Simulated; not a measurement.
# H9RhN3Cl3: Electric field gradients

The cell is a Materials Project structure (computed, not necessarily an observed phase).

Space group P2_1/m (No. 11); a = 5.5888, b = 9.8704, c = 7.0463 Å, β = 93.29°.

```csv
site,Wyckoff,site symmetry,x,y,z
H1,4f,1,0.0869,0.6115,0.1554
H5,4f,1,0.3218,0.5085,0.1614
H9,4f,1,0.2592,0.6005,0.9689
H13,4f,1,0.3856,0.6654,0.5548
H17,2e,m,0.1478,0.7500,0.4654
Rh,2e,m,0.4940,0.7500,0.2200
N21,4f,1,0.2603,0.6018,0.1149
N25,2e,m,0.3325,0.7500,0.4788
Cl27,2e,m,0.6650,0.7500,0.9150
Cl29,4f,1,0.7562,0.5747,0.3432
```

One atom of each set is listed.

All values are calculated (DFT, r2SCAN, plane waves and PAW, scalar-relativistic, 500 eV cutoff, Γ-centred 5×3×4 k-points, Fermi–Dirac smearing 0.02 eV), not measured.

Conventions: |V_zz| ≥ |V_yy| ≥ |V_xx|, η = (V_xx − V_yy)/V_zz, C_Q = eQV_zz/h.

H-2: I = 1, Q = 2.858 mb; 14N: I = 1, Q = 20.44 mb; ³⁵Cl: I = 3/2, Q = -81.12 mb. Q values from Pyykkö, Mol. Phys. 116, 1328 (2018).

Q: Give the quadrupolar parameters of the distinct sites.

A: 

| site | atoms | first shell | V_xx, V_yy, V_zz (10²¹ V/m²) | η | C_Q (MHz) |
| --- | --- | --- | --- | --- | --- |
| H1 | 4 | 1 N at 1.03 Å | -1.46, -1.56, 3.02 | 0.03 | 0.209 |
| H5 | 4 | 1 N at 1.03 Å | -1.45, -1.66, 3.12 | 0.07 | 0.215 |
| H9 | 4 | 1 N at 1.03 Å | -1.50, -1.69, 3.19 | 0.06 | 0.221 |
| H13 | 4 | 1 N at 1.03 Å | -1.52, -1.67, 3.20 | 0.05 | 0.221 |
| H17 | 2 | 1 N at 1.03 Å | -1.50, -1.61, 3.11 | 0.03 | 0.215 |
| Rh | 2 | 3 N at 2.07–2.08 Å, 3 Cl at 2.40 Å | -0.18, -0.49, 0.68 | 0.45 | – |
| N21 | 4 | 3 H at 1.03 Å, 1 Rh at 2.07 Å | 1.10, 1.58, -2.68 | 0.18 | -1.32 |
| N25 | 2 | 3 H at 1.03 Å, 1 Rh at 2.08 Å | 1.11, 1.54, -2.65 | 0.16 | -1.31 |
| Cl27 | 2 | 1 Rh at 2.40 Å; also 2 H at 2.61 Å | -7.21, -8.09, 15.30 | 0.06 | -30.0 |
| Cl29 | 4 | 1 Rh at 2.40 Å; also 2 H at 2.36–2.61 Å | -6.88, -8.12, 15.00 | 0.08 | -29.4 |

At H1, H5, H9, H13 and H17 V_zz points along its bond to N (within 2°) in each case. At Cl27 and Cl29 V_zz points along its bond to Rh (within 2°) in each case.

Rh has no stable isotope with a ground-state quadrupole moment in the table, so no C_Q is given.

The largest force is 0.4 eV/Å, so the atoms aren't at the calculated equilibrium and relaxing them would move these values. Without spin–orbit coupling (the program notes it for Rh) the gradients can shift by some per cent, and by up to a factor of two, as the program warns. With these PAW files V_zz is typically within 2 to 3 % of all-electron values, but misses above 10 % occur on Rh. The lattice is static: at room temperature NH₃ may turn and average the couplings of its hydrogen.

The run took 82 s of wall time (82 s of CPU time) and 1.7 GiB at its peak, on 1 thread of Intel Xeon 6975P-C (Granite Rapids) (x86_64; 16 cores open to the job, memory cap 2.5 GiB, no GPU), a shared host with a load of 1.1 a core.
